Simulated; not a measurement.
**Al2O3 with nitrogen replacing O: field gradients at two levels of theory**

Cell: a supercell of Al2O3 (corundum type, R-3c) built from a measured structure from the Crystallography Open Database (COD), with the ions relaxed around the defect (PBE).

```cif
data_Al16NO23
_symmetry_space_group_name_H-M 'C2'
_symmetry_Int_Tables_number 5
_cell_length_a 10.2604
_cell_length_b 9.5210
_cell_length_c 6.9987
_cell_angle_alpha 90.000
_cell_angle_beta 95.846
_cell_angle_gamma 90.000
loop_
_atom_site_label
_atom_site_type_symbol
_atom_site_symmetry_multiplicity
_atom_site_Wyckoff_symbol
_atom_site_fract_x
_atom_site_fract_y
_atom_site_fract_z
Al1 Al 4 c 0.3523 0.0001 0.3976
Al2 Al 4 c 0.8523 0.9997 0.3988
Al3 Al 4 c 0.6043 0.2520 0.9047
Al4 Al 4 c 0.6006 0.7502 0.8967
Al9 Al 4 c 0.6511 0.9972 0.1023
Al10 Al 4 c 0.1477 0.0026 0.1032
Al11 Al 4 c 0.3976 0.7498 0.6011
Al12 Al 4 c 0.3984 0.2503 0.6048
N N 2 a 0.5000 0.0932 0.0000
O18 O 2 a 0.5000 0.5969 0.0000
O19 O 4 c 0.2493 0.8462 0.5004
O21 O 4 c 0.6736 0.0767 0.3478
O22 O 4 c 0.1739 0.0769 0.3479
O23 O 4 c 0.4227 0.8249 0.8456
O24 O 4 c 0.4230 0.3302 0.8458
O29 O 2 b 0.5000 0.9032 0.5000
O30 O 2 b 0.5000 0.4021 0.5000
O31 O 4 c 0.7529 0.1540 0.0003
O33 O 4 c 0.3255 0.9224 0.1543
O34 O 4 c 0.8267 0.9239 0.1537
O35 O 4 c 0.5749 0.1722 0.6586
O36 O 4 c 0.5763 0.6729 0.6526
```

One atom of each set is listed; the run and its k-mesh use a cell of 40 atoms with edges of 7.00, 7.00, 7.00 Å.

First run. Method: Kohn–Sham DFT, PBE, plane waves and PAW, scalar-relativistic, collinear spin, 420 eV cutoff, Γ-centred 3×3×3 k-points, Fermi–Dirac smearing 0.01 eV. Start moments as typed (μB): 1 on each N, none on the rest.

```tsv
site	V_zz (10²¹ V/m²)	η	m (μB)
Al3	-0.90	0.51	0.00
Al4	0.59	0.65	0.00
Al9	-1.95	0.30	0.00
Al11	0.55	0.30	0.00
N	11.18	0.08	0.54
O18	-3.52	0.53	0.00
O19	-3.96	0.51	0.00
O21	-4.05	0.54	0.02
O24	-3.66	0.58	0.01
O29	-3.98	0.53	0.00
O30	-4.03	0.39	0.00
O33	-3.99	0.47	0.02
O34	-3.82	0.56	0.00
O35	-4.04	0.54	0.04
```

Second run. The same atoms and settings, except that the functional is r2SCAN and the cutoff is 500 eV.

Q: What does the second run give?

A: 

```tsv
site	V_zz	η	change of V_zz	m (μB)
Al3	-0.81	0.60	+0.09	0.00
Al4	0.59	0.62	0.00	0.00
Al9	-1.88	0.32	+0.07	0.00
Al11	0.55	0.28	0.00	0.00
N	11.75	0.08	+0.57	0.58
O18	-3.50	0.53	+0.02	0.00
O19	-3.94	0.51	+0.02	0.00
O21	-4.03	0.54	+0.02	0.01
O24	-3.63	0.58	+0.03	0.00
O29	-3.95	0.53	+0.03	0.00
O30	-4.00	0.39	+0.03	0.00
O33	-4.06	0.45	-0.07	0.01
O34	-3.80	0.56	+0.02	0.00
O35	-4.04	0.53	0.00	0.04
```

The largest change of V_zz is on N, from 11.18 to 11.75. In per cent, |V_zz| changes by -10 to +1 on Al, +5 on N, -1 to +2 on O (all sites that start above 0.5). The table leaves out 8 of the 22 sites, with |V_zz| up to 4.18; their tensors move by 0.03 at most along any direction. The statements above cover all sites.

The defect repeats with the cell of 40 atoms, so it feels its images: sites between two images don't show the values beside a lone defect, and zeros or small values of η there can come from the images' arrangement. Al and O carry a gradient in the pure host already, so the values there aren't the defect's effect alone. The relaxation keeps the site symmetry 2 of the start, so the impurity can move only along its axis; a start off the site could end lower.
For the first run: With a gap of 1.0 eV on this mesh, small gradients can still move by 0.1 × 10²¹ V/m² or more as the k-mesh gets denser. The cell keeps the host's lattice, where the PBE pressure is 9 GPa.
For the second run: The program didn't check the stability of this electronic state in full, so a lower one may lie near. With these PAW files V_zz is typically within 2 to 3 % of all-electron values, but misses above 10 % occur on Al.

Of two timed runs behind this (inputs of 40 atoms), the shorter needed 1.8 min of wall time and the longer 2 min, on 4 threads of Arm Neoverse V2. Launch command: `dft run input.yaml --threads 4 --pin off --max-ram 8192MiB --backend cpu --events-out ev --progress --plain --runs-dir out`. The machines were shared, so the times are rough. The program was a development build.
